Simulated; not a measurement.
MnRh

System: MnRh, an experimental structure (space group P4/mmm); the cell holds 2 atoms. Source: COD entry 1538826; it may be a high-temperature, high-pressure or metastable form.

```
Mn Rh
1.0
     2.77893    0.00000    0.00000
     0.00000    2.77893    0.00000
     0.00000    0.00000    3.56000
Mn Rh
1 1
Direct
  0.00000 0.00000 0.00000
  0.50000 0.50000 0.50000
```

Atoms are numbered from 1 in the order listed.

Level of theory: DFT, PBE, PAW, plane waves, scalar-relativistic in a development build ahead of 0.2.0.

* Plane-wave cutoff: 420 eV
* k-point mesh: 10×10×8 (Γ-centred)
* Occupations: Gaussian smearing, 0.1 eV

Site moments are integrals over atomic spheres and don't add up to the total.

With one magnetic atom in the cell its copies can only be parallel; orders in a larger cell may lie lower.

“Lowest” means lowest among the runs made in this cell.

“Plain SCF” means no search for lower states.

Problem. The cell was converged 14 times from various starts and settings. Describe the lowest state found.

Solution. Spin-polarised on one atom of the cell, site moments Mn1 3.20, Rh2 0.07 μB, total 3.33 μB per cell, no gap on the k-mesh.

Problem. How much higher is the free energy without spin polarisation?

Solution. 234 meV/atom (0.47 eV per cell); the unpolarised solution has no gap on the mesh and a pressure of -20.1 GPa against 0.0 GPa.

The run was started with:
```sh
dft run input.yaml --threads 2 --pin off --max-ram 5120MiB --backend cpu --events-out ev --progress --plain --runs-dir out
```

Machine: 2 threads of Arm Neoverse V1, with other jobs on the host.

Problem. Estimate the wall time and peak memory of the run “usual moments times 0.65, signs +-, plain SCF [Mn1 2.93, Rh2 -0.65 μB]” on this machine.

Solution. 6.5 s, 0.37 GiB (20 iterations, 105 k-points after symmetry).
